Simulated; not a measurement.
A plane-wave DFT run (scalar-relativistic PAW potentials unless the input names others): input and command.

```yaml
crystal:
  lattice:
    - [0.0, 2.8016907959, 2.8016907959]
    - [2.8016907959, 0.0, 2.8016907959]
    - [2.8016907959, 2.8016907959, 0.0]
  atoms:
    - { symbol: Ga, position: [0.0, 0.0, 0.0] }
    - { symbol: As, position: [0.75, 0.75, 0.75] }
basis:
  ecutwfc: 420
  ecutrho_ratio: 1
kpoints:
  mp_grid: { grid: [12, 12, 12] }
hamiltonian:
  xc: lda
scf:
  occupations: { method: gaussian, width: 0.1 }
  max_iter: 100
output:
  forces: true
  eigenvalues: true
  stress: true
```

```bash
dft run input.yaml --threads 8 --pin off --max-ram 20480MiB --backend cpu --events-out ev --progress --plain --runs-dir out
```

Abridged log:
```
Basis set: ecut = 420 eV, 869 PW (Γ)
Bands: 18, of which v1, the nominal top of the filled ones, is band 14 counted from 1 (13 counted from 0)
Symmetry: 24 space group operations
k-points: 72 of 1728 (time reversal used)
SCF iter   1: F=—  HF=-8483.423446 eV  |F-HF|=—  |Δ(HF+E_count)|=         —  Δρ=4.27e-3  dr2=7.58e-3  ethr=1.77e-3  ⟨swp⟩=5.3  Hψ=6181  notcnv=0
SCF iter   2: F=—  HF=-8483.421069 eV  |F-HF|=—  |Δ(HF+E_count)|=   2.38e-3  Δρ=2.24e-3  dr2=1.12e-3  ethr=2.71e-5  ⟨swp⟩=2.0  Hψ=2536  notcnv=0
SCF iter   3: F=—  HF=-8483.420610 eV  |F-HF|=—  |Δ(HF+E_count)|=   4.58e-4  Δρ=1.05e-3  dr2=2.72e-4  ethr=4.00e-6  ⟨swp⟩=2.0  Hψ=1941  notcnv=0
SCF iter   4: F=—  HF=-8483.420588 eV  |F-HF|=—  |Δ(HF+E_count)|=   2.18e-5  Δρ=4.44e-4  dr2=6.53e-5  ethr=9.73e-7  ⟨swp⟩=1.0  Hψ=1296  notcnv=0
SCF iter   5: F=—  HF=-8483.420579 eV  |F-HF|=—  |Δ(HF+E_count)|=   9.15e-6  Δρ=1.08e-4  dr2=4.09e-6  ethr=2.33e-7  ⟨swp⟩=2.0  Hψ=2251  notcnv=0
SCF iter   6: F=—  HF=-8483.420578 eV  |F-HF|=—  |Δ(HF+E_count)|=   8.86e-7  Δρ=1.90e-5  dr2=1.13e-7  ethr=1.46e-8  ⟨swp⟩=2.0  Hψ=1694  notcnv=0
SCF iter   7: F=-8483.420578 eV  HF=-8483.420578 eV  |F-HF|=6.96e-9  |Δ(HF+E_count)|=   2.48e-8  Δρ=5.63e-6  dr2=6.24e-9  ethr=3.57e-10  ⟨swp⟩=4.1  Hψ=4329  notcnv=0
SCF 1 converged in 7 iterations: F = -8483.420578 eV  dr2 = 6.24e-9
SCF converged after 7 iterations
Free energy (F): -8483.420578 eV
Harris-Foulkes:  -8483.420578 eV  (|F-HF|=6.96e-9)
Internal energy: -8483.420578 eV  (E = F + TS)
E sigma→0 (E₀):  -8483.420578 eV
Entropy (-TS):    0.000000 eV ( 0.000 meV/atom)
Fermi energy:    8.529268 eV
--- Forces (eV/Å), atoms counted from 1 ---
  atom   1  Ga     0.00000000     0.00000000     0.00000000
  atom   2  As     0.00000000     0.00000000     0.00000000
--- Stress (GPa, compression-positive) ---
       27.224049       0.000000       0.000000
        0.000000      27.224049       0.000000
        0.000000       0.000000      27.224049
  P = ⅓ Tr σ = 27.2240 GPa (272.240 kbar)
```

Problem. What is wrong with this input?

Solution. The fault is a density cutoff too low for products of the waves, which reach up to 4 times the waves' cutoff (basis.ecutrho_ratio: not typed → 1, the first being the value of the sound run). Setting it back cures it. The log, from which this was withheld above, says: «Warning: basis.ecutrho_ratio = 1 (ecutrho = 420 eV) is below the records' recommended 1680 eV» «settings of this run that can trade accuracy for cost: basis.ecutrho_ratio < 4. Do not mix this run's numbers with those of runs without the same settings; the input reference describes each key» The run converged all the same, with an energy at zero smearing 1.1 eV/atom below the reference's, pressure 27.22 GPa, largest force 0.000 eV/Å, gap on the mesh 0.57 eV, so convergence alone doesn't show that an input is right. A reference run on usual settings, whose relaxation ended at this geometry, converged, and the end of its own relaxation has pressure -0.01 GPa, largest force 0.000 eV/Å, gap on the mesh 0.49 eV.

Time: 1.9 s on 8 threads of Intel(R) Xeon(R) Processor @ 2.50GHz (Skylake/Cascade Lake), with other jobs on the host, peak memory 0.44 GiB.